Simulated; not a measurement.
The system is In2Au.

```
Au In
1.0
     0.00000    3.25100    3.25100
     3.25100    0.00000    3.25100
     3.25100    3.25100    0.00000
Au In
1 2
Direct
  0.00000 0.00000 0.00000
  0.75000 0.75000 0.75000
  0.25000 0.25000 0.25000
```

Base run:

| Quantity | Value |
| --- | --- |
| Program | unnamed code |
| Functional | r2SCAN |
| Potentials or basis | built-in PAW |
| Cutoff | 500 eV |
| Density cutoff | 2000 eV |
| k mesh | 7 × 7 × 7 |
| Occupations | fermi-dirac, width 0.05 eV |
| Spin | no spin polarisation |

Its results: band gap on the k mesh none (metal or under the smearing width); pressure 2.5 GPa.

Task: The run is repeated on the same cell with these changes: functional from r2SCAN to PBEsol; cutoff from 500 eV to 420 eV; density cutoff from 2000 eV to 1680 eV. What comes out?

Result: Band gap on the k mesh none (metal or under the smearing width); pressure 1.5 GPa.

Caveats: the PAW data sets come from PBE, with cores solved anew for the run's functional, which leaves a small shift of forces and pressure.

Not every run made on this cell is shown here.

Wall time of the runs with 3 atoms in the input: PBEsol band structure, 2.3 s on 2 threads of Intel Xeon 6975P-C (Granite Rapids); r2SCAN band structure, 8.1 s on 2 threads of Arm Neoverse V2. This isn't a like-for-like benchmark. The hosts were shared with other jobs. The program was a development build.
